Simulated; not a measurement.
## Varying the input for SrC2

The reference input for the program (plane-wave DFT with PAW):

```yaml
crystal:
  lattice:
    - [-2.05715, 2.05715, 3.383]
    - [2.05715, -2.05715, 3.383]
    - [2.05715, 2.05715, -3.383]
  atoms:
    - { symbol: Sr, position: [0.0, 0.0, 0.0] }
    - { symbol: C, position: [0.412, 0.412, 0.0] }
    - { symbol: C, position: [0.588, 0.588, 0.0] }
basis:
  ecutwfc: 420
kpoints:
  mp_grid: { grid: [6, 6, 6] }
hamiltonian:
  xc: pbe
scf:
  occupations: { method: gaussian, width: 0.1 }
output:
  forces: true
  stress: true
  eigenvalues: true
```

Command:

```bash
dft run input.yaml --threads 1 --pin off --max-ram 1331MiB --backend cpu --events-out ev --progress --plain --runs-dir out
```

The run converges in 7 SCF iterations on 30 irreducible k-points: pressure 7.05 GPa, largest force 6.554 eV/Å, gap on the sampled k-points 1.94 eV.

These settings were drawn at random to show what each does; none of the numbers is a converged property of the crystal. Each trial's input is given as a difference from the reference's; energies are extrapolated to zero smearing where there is one, and pressure is positive in compression.

Trial 1:

```diff
 basis:
+  ecutrho_ratio: 1
 hamiltonian:
-  xc: pbe
+  xc: revpbe
 scf:
+  max_iter: 81
```

The run converges in 6 SCF iterations on 30 irreducible k-points: pressure 10.67 GPa, largest force 6.766 eV/Å, gap on the sampled k-points 2.07 eV. It warns that the density cutoff lies under the recommended one. Forces of revPBE on these PAW sets can be off by 10 %.

Wall-clock times with 3 atoms in the input: PBE single point, 4 s; revPBE single point, 5 s. They ran on one thread (processor not recorded). This isn't a like-for-like benchmark. The program was a development build.
